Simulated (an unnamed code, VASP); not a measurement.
# CuO (Tenorite): VASP beside the unnamed code

```
Cu O
1.0
     2.31020   -1.68817    0.00000
     2.31020    1.68817    0.00000
    -0.83854    0.00000    4.98951
Cu O
2 2
Direct
  0.50000 0.00000 0.50000
  0.00000 0.50000 0.00000
  0.41840 0.58160 0.75000
  0.58160 0.41840 0.25000
```

Alike in both runs: task single point; functional PBEsol; dispersion D4; k mesh 10 × 10 × 5; occupations fermi-dirac, width 0.05 eV; no spin polarisation.

```csv
,VASP,unnamed code
version,VASP 6.6.1,unnamed code
potentials or method,"VASP PAW PBE potentials, release 64 (Cu, O)",unnamed-code PAW
plane-wave cutoff (eV),520,420
valence electrons in the cell,34,50
```

The unnamed code gave:

| Property | Result |
| --- | --- |
| gap on the k mesh at the Fermi level (eV) | none |
| pressure (GPa) | 2.3 |
| largest component of the traceless stress (GPa) | 1.57 |
| rms of the force components (eV/Å) | 0.094 |
| dispersion energy (meV/atom) | -188.0 |

Task: Estimate VASP's values.

Result: gap on the k mesh at the Fermi level (eV): none; pressure (GPa): 3.1; largest component of the traceless stress (GPa): 1.65; rms of the force components (eV/Å): 0.075; dispersion energy (meV/atom): -187.9.

Atom by atom the forces differ by 0.018 eV/Å (rms over components). A gap of «none» marks a metal or a gap that the smearing closes. The two sets of potentials don't hold the same shells in valence.

Caveats: the run has no spin polarisation; semilocal functionals often make such compounds metallic where correlation or magnetic order opens a gap, which also shifts bond lengths; pairwise dispersion overbinds metals, which lowers pressure and volume; the PAW data sets were made with another functional, which shifts forces and pressure a little (VASP); the pressure holds a Pulay correction of +0.8 GPa for the finite cutoff (unnamed code); the PAW data sets come from PBE, with cores solved anew for the run's functional, which leaves a small shift of forces and pressure (unnamed code). With open d or f shells a metallic result of PBEsol can be an artefact of self-interaction; +U or a hybrid may open a gap.

Time and hardware:

|  | VASP | unnamed code |
| --- | --- | --- |
| wall time | not given | 4.9 s |
| run on | 1 core | 2 threads |
| processor | AMD EPYC 9R45 (Zen 5) | Arm Neoverse V1 |
| launch command | `mpirun -np 1 vasp_std > vasp.out` | `dft run input.yaml --threads 2 --pin off --max-ram 5120MiB --backend cpu --events-out ev --progress --plain --runs-dir out` |

Each run was timed once on a host shared with other jobs, which can slow it. A time includes anything else that the run computed. The unnamed code was a development build. These times show the scale of the cost.
